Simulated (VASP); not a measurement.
A run of VASP 6.6.1 is set up as follows.

Contents of INCAR:

```
PREC = Accurate ; ENCUT = 520
EDIFF = 1E-7 ; ISMEAR = -1
SIGMA = 0.05 ; LREAL = False
LASPH = True ; NELM = 80
ALGO = Normal ; ISIF = 2
LWAVE = False ; LCHARG = False
GGA = PE ; NBANDS = 20
```

File KPOINTS:

```
Automatic mesh
0
Gamma
  9 9 9
```

POSCAR

```
TiRu
1.0
    3.0670000000      0.0000000000      0.0000000000
    0.0000000000      3.0670000000      0.0000000000
    0.0000000000      0.0000000000      3.0670000000
Ru Ti
1 1
Direct
   -0.0111970000      0.0172020000     -0.0018360000
    0.4866120000      0.4864840000      0.5010470000
```

Potentials or basis: VASP PAW PBE potentials, release 64 (Ru_pv, Ti_sv).

Run with:

```sh
$ cat potpaw_PBE.64/Ru_pv/POTCAR potpaw_PBE.64/Ti_sv/POTCAR > POTCAR
$ mpirun -np 1 vasp_std > vasp.out
```

Problem. What does it give for the band gap on the k mesh?

Solution. None (metal or under the smearing width).

Problem. Predict the pressure.

Solution. 3.6 GPa.

Problem. Predict the largest force.

Solution. 0.574 eV/Å.

Stress tensor (GPa, compression positive):
```
 3.73  0.03  0.00
 0.03  3.47 -0.04
 0.00 -0.04  3.73
```

The PBE single point behind this (2 atoms in its input) took 1.9 min (wall time) on one MPI rank of Intel Xeon Platinum 8488C (Sapphire Rapids). The host was shared with other jobs, which can slow a run.
